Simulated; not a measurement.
**How the functional moves the response of Pb (Fm-3m) (r²SCAN, PBEsol)**

```xyz
1
Lattice="0.0000 2.4965 2.4965 2.4965 0.0000 2.4965 2.4965 2.4965 0.0000" Properties=species:S:1:pos:R:3 pbc="T T T"
Pb    0.0000    0.0000    0.0000
```

This cell (31.12 Å³ an atom) was relaxed by PAW under r²SCAN, and each functional gets its own cell relaxed so. Quantity: harmonic phonons by finite displacements (negative means unstable), on a 4×4×4 q mesh.

Runs: (1) r²SCAN, all-electron LAPW, scalar-relativistic; k mesh 16×16×16, Fermi-Dirac smearing of 0.100 eV, basis error target 1 meV/atom. (2) PBEsol, all-electron LAPW, scalar-relativistic; k mesh 16×16×16, Fermi-Dirac smearing of 0.050 eV, basis error target 1 meV/atom.

Under r²SCAN: highest mode = 64.5 cm⁻¹, lowest at L = 29.2 cm⁻¹, lowest at X = 25.0 cm⁻¹, lowest at W = 49.6 cm⁻¹.

Which way does PBEsol move the volume, and by how much?

a = 4.931 Å, 29.98 Å³ an atom: 3.7 % smaller.

What does PBEsol give for these quantities?

```csv
quantity,r²SCAN,PBEsol,change
highest mode,64.5 cm⁻¹,77.5 cm⁻¹,+20 %
lowest at L,29.2 cm⁻¹,32.6 cm⁻¹,+12 %
lowest at X,25.0 cm⁻¹,41.8 cm⁻¹,+67 %
lowest at W,49.6 cm⁻¹,55.2 cm⁻¹,+11 %
```

Limits of these numbers: responses of metals move with mesh and smearing; no spin-orbit coupling on heavy atoms.

Wall-clock times, where recorded: PBEsol phonon run, 14 min on 2 threads of AMD EPYC 9R45 (Zen 5); r2SCAN phonon run, 29 min on 2 threads of Intel Xeon 6975P-C (Granite Rapids). Launch command: `dft run input.yaml --threads 2 --pin off --max-ram 10240MiB --backend cpu --events-out ev --progress --plain --runs-dir out`. Each time covers all that its run computed. The hosts were shared, and the program was a development build.
